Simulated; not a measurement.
Stress against strain in RbCl

```yaml
crystal:
  lattice:
    - [0.00000, 3.27400, 3.27400]
    - [3.27400, 0.00000, 3.27400]
    - [3.27400, 3.27400, 0.00000]
  atoms:
    - { symbol: Rb, position: [0.00000, 0.00000, 0.00000] }
    - { symbol: Cl, position: [0.50000, 0.50000, 0.50000] }
```

Atoms are numbered in the order listed.

The cell is COD entry 8103714, as deposited and not checked against the literature; nothing was relaxed. It differs from other determinations.

All numbers below come from DFT, PBEsol, all-electron LAPW, scalar-relativistic.

Settings: a Γ-centred 7×7×7 k mesh, Fermi–Dirac smearing of 0.02 eV, basis error target 1 meV/atom, no spin polarisation.

The strain is applied along the Cartesian axes of the cell as listed (the other components stay zero). Fractional coordinates are held (clamped ions).

σ is the change of stress from the unstrained cell, whose pressure is -0.04 GPa (positive in compression); in σ tension is positive, so slopes are stress–strain coefficients at that pressure.

Only quantities that a quadratic follows smoothly over the whole series are listed; rougher ones are left out.

```tsv
εzz	σzz (GPa)	σxx (GPa)
-0.0200	-0.89	-0.11
0.0000	0.00	0.00
0.0100	0.35	0.05
0.0200	0.66	0.10
```

Task: Fit the series and read off the stiffness at zero strain.

Result: Least-squares fits y = p0 + p1 x + p2 x² to the rows give σzz (GPa): p1 = 38.7, p2 = -280; σxx (GPa): p1 = 5.24, p2 = -11. So C11 = 39 GPa and C12 = 5 GPa, which gives B = (C11 + 2 C12)/3 = 16 GPa.

Task: One run, at εzz = -0.0100, is withheld. Predict its row.

Result: The fits give -0.42, -0.05; the run gave -0.41, -0.05.

Run times: 5 timed runs behind this (inputs of 2 atoms) needed 4.5 to 8.9 s of wall time each (median 8.2 s), on one thread of Arm Neoverse V2 or Intel Xeon 6975P-C (Granite Rapids). Launch command: `dft run input.yaml --threads 1 --pin off --max-ram 3072MiB --backend cpu --events-out ev --progress --plain --runs-dir out`. The hosts were shared with other jobs. The program was a development build.
